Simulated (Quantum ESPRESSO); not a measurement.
Wanted: the native input for a Quantum ESPRESSO 7.5 run.

| Property | Result |
| --- | --- |
| Task | single point |
| Functional | PBE |
| Potentials or basis | SSSP 1.3 efficiency PBE |
| Cutoff | 748 eV |
| Density cutoff | 5987 eV |
| k mesh | 10 × 10 × 10 |
| Occupations | fermi-dirac, width 0.05 eV |
| Spin | no spin polarisation |
| Mixing beta | 0.5 |
| Most SCF iterations | 120 |
| SCF threshold | 8e-10 Ry |

MgZnO2:

```
Zn Mg O
1.0
     1.52181    0.87862    4.94647
    -1.52181    0.87862    4.94647
     0.00000   -1.75724    4.94647
Zn Mg O
1 1 2
Direct
  0.50000 0.50000 0.50000
  0.00000 0.00000 0.00000
  0.74709 0.74709 0.74709
  0.25291 0.25291 0.25291
```

The cell comes from a database or a generator and needn't be the stable form of this composition.

These files were run (other wordings do the same):

pw.in

```
&CONTROL
  calculation = 'scf'
  prefix = 'pwscf'
  outdir = './tmp'
  pseudo_dir = './pseudo'
  tprnfor = .true.
  tstress = .true.
  disk_io = 'low'
/
&SYSTEM
  ibrav = 0
  celldm(1) = 8
  nat = 4
  ntyp = 3
  ecutwfc = 55
  ecutrho = 440
  nbnd = 25
  occupations = 'smearing'
  smearing = 'fd'
  degauss = 0.00367493
/
&ELECTRONS
  conv_thr = 8d-10
  electron_maxstep = 120
  mixing_beta = 0.5
/
ATOMIC_SPECIES
Zn    65.3800 Zn_pbe_v1.uspp.F.UPF
Mg    24.3050 Mg.pbe-n-kjpaw_psl.0.3.0.UPF
O     15.9990 O.pbe-n-kjpaw_psl.0.1.UPF
CELL_PARAMETERS alat
  0.3594764574005   0.2075438294340   1.1684342177310
 -0.3594764574005   0.2075438294340   1.1684342177310
  0.0000000000000  -0.4150876588916   1.1684342177310
ATOMIC_POSITIONS crystal
Zn     0.5000000000    0.5000000000    0.5000000000
Mg     0.0000000000    0.0000000000    0.0000000000
O      0.7470870000    0.7470870000    0.7470870000
O      0.2529130000    0.2529130000    0.2529130000
K_POINTS automatic
10 10 10 0 0 0
```

pp_density.in

```
&INPUTPP
  prefix = 'pwscf'
  outdir = './tmp'
  filplot = 'density.dat'
  plot_num = 0
/
&PLOT
  nfile = 1
  filepp(1) = 'density.dat'
  iflag = 3
  output_format = 6
  fileout = 'density.cube'
/
```

pp_potential.in

```
&INPUTPP
  prefix = 'pwscf'
  outdir = './tmp'
  filplot = 'potential.dat'
  plot_num = 11
/
&PLOT
  nfile = 1
  filepp(1) = 'potential.dat'
  iflag = 3
  output_format = 6
  fileout = 'potential.cube'
/
```

Potentials or basis: SSSP 1.3 efficiency PBE.

Launch:

```console
$ OMP_NUM_THREADS=1 mpirun -n 2 pw.x -nk 2 -in pw.in > pw.out
$ OMP_NUM_THREADS=1 mpirun -n 1 pp.x -in pp_density.in > pp_density.out
$ OMP_NUM_THREADS=1 mpirun -n 1 pp.x -in pp_potential.in > pp_potential.out
```

It gave:

- Pressure: -0.9 GPa
- Largest force: 0.035 eV/Å
- Band gap on the k mesh: 2.39 eV, indirect (least direct gap 2.71 eV)

Wall time 110 s on 2 MPI ranks on Intel(R) Xeon(R) Platinum 8259CL CPU @ 2.50GHz (Skylake/Cascade Lake), with other jobs on the host, peak memory 0.38 GiB a rank.
